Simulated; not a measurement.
**Run times of several calculations on Al₁₂W**

Cell: 13 atoms, space group Im-3, a = 6.522 Å, b = 6.522 Å, c = 6.522 Å, α = 109.47°, β = 109.47°, γ = 109.47°.

All runs are DFT with the program on 1 thread of AMD EPYC 9R45 (Zen 5) (x86_64; 16 cores open to the job, memory cap 3.0 GiB, no GPU), a shared host.

(1) Rank the runs by wall time, shortest first.
A. single point, PBE with spin–orbit coupling, gradients read without the response of the cores, 420 eV, 6×6×6 k-points, smearing 0.05 eV
B. single point, PBE, gradients read without the response of the cores, 420 eV, 6×6×6 k-points, smearing 0.05 eV
C. single point, r2SCAN, gradients read without the response of the cores, 500 eV, 6×6×6 k-points, smearing 0.05 eV

## Answers

(1) B (3.5 s, 0.53 GiB), C (6.8 s, 1 GiB), A (23 s, 1 GiB).
